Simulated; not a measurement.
# Levels of theory for SnO2 (rutile)

What experiment reports for this phase, and the runs try to reproduce:
- lattice constant a: 4.737 Å (a, quoted experimental value; literature value quoted in the theory part; quoted in “Optimization of the hydrogen response characteristics of halogen-doped SnO2”, 2023, pmc:9925754)
- band gap: 3.6 eV (experimental gap quoted from earlier work; literature value quoted in passing in the paper's theory part; sample, method and temperature not given; quoted in “Study on the Photocatalytic Properties of Flower-Shaped SnO2”, 2022, pmc:9565917)

The calculated numbers come from a plane-wave code. (Simulation; no magnetic order is allowed.)

Structure: SnO2 in the rutile structure, at its r2SCAN minimum. Space group P4_2/mnm (No. 136), tetragonal; conventional cell a = 4.761 Å, c = 3.200 Å, 12.09 Å³ an atom. Around Sn lie 6 O at 2.06–2.07 Å; around O lie 3 Sn at 2.06–2.07 Å.

```yaml
crystal:
  lattice:
    - [4.76058, 0.00000, 0.00000]
    - [0.00000, 4.76058, 0.00000]
    - [0.00000, 0.00000, 3.20008]
  atoms:
    - { symbol: Sn, position: [0.00000, 0.00000, 0.00000] }
    - { symbol: Sn, position: [0.50000, 0.50000, 0.50000] }
    - { symbol: O, position: [0.30588, 0.30588, 0.00000] }
    - { symbol: O, position: [0.19412, 0.80588, 0.50000] }
    - { symbol: O, position: [0.80588, 0.19412, 0.50000] }
    - { symbol: O, position: [0.69412, 0.69412, 0.00000] }
```

Relaxed lattice by functional, symmetry kept:

| functional | k mesh | a (Å) | c (Å) | volume (Å³/atom) |
| --- | --- | --- | --- | --- |
| PBE | 6×6×8 | 4.827 | 3.238 | 12.58 |
| r2SCAN | 6×6×8 | 4.761 | 3.200 | 12.09 |

On this one geometry the levels give:
```
  level  k mesh  gap (eV)    kind  edges  least direct gap (eV)
    PBE   6×6×8      1.10  direct      Γ                   1.10
PBE+SOC   6×6×8      1.10  direct      Γ                   1.10
 r2SCAN   6×6×8      1.77  direct      Γ                   1.77
```
PBE, PBE+SOC: smearing of 0.02 eV; the others have fixed occupations.
Wave cutoffs: 420 eV, 500 eV (r2SCAN). Set aside, since their points miss a band edge that the other levels read or their mesh is too coarse: HSE06, PBE0.

With r2SCAN the gap is 1.77 eV and direct, at Γ. Spin-orbit coupling changes the PBE gap by +0.01 eV, to 1.10 eV.

For gaps to 0.1 eV, spin-orbit coupling (up to 0.01 eV here) can be left out. All these functionals give a gap of the same kind, direct.

r2SCAN (ground state on 4×4×6): The clamped-ion dielectric constant comes out as 4.00 along x and y, 4.35 along z. Born charges, averaged over directions: Sn +4.27, O -2.14 e.

Calculation and measurement side by side:
- Lattice constant a, measured 4.737 Å: PBE 4.827 (+1.9 %), r2SCAN 4.761 (+0.5 %).
- Gap, measured 3.6 eV: PBE 1.10 (-2.50), PBE+SOC 1.10 (-2.50), r2SCAN 1.77 (-1.83) eV.
The calculated lattice is static; the measured one holds thermal expansion and zero-point motion. Measured gaps include zero-point and thermal shifts, optical ones also the exciton binding, and spin-orbit coupling, which only the levels marked +SOC hold. Reports marked as nanostructured, strained, doped, implanted or mixed samples, and transport gaps, were set aside.

Run times: 6 timed runs behind this (inputs of 6 atoms) took 3.6 to 63 s of wall time each (median 16 s), on 2 threads of AMD EPYC 7R13 (Zen 3), plus one NVIDIA H100 GPU for one of the runs. Among them: PBE band structure, 3.6 s on 2 threads; r2SCAN single point, 5.3 s on 2 threads; PBE relaxation, 12 s on 2 threads; r2SCAN relaxation, 20 s on 2 threads. Each time covers all that its run computed. The hosts were shared, and the program was a development build.
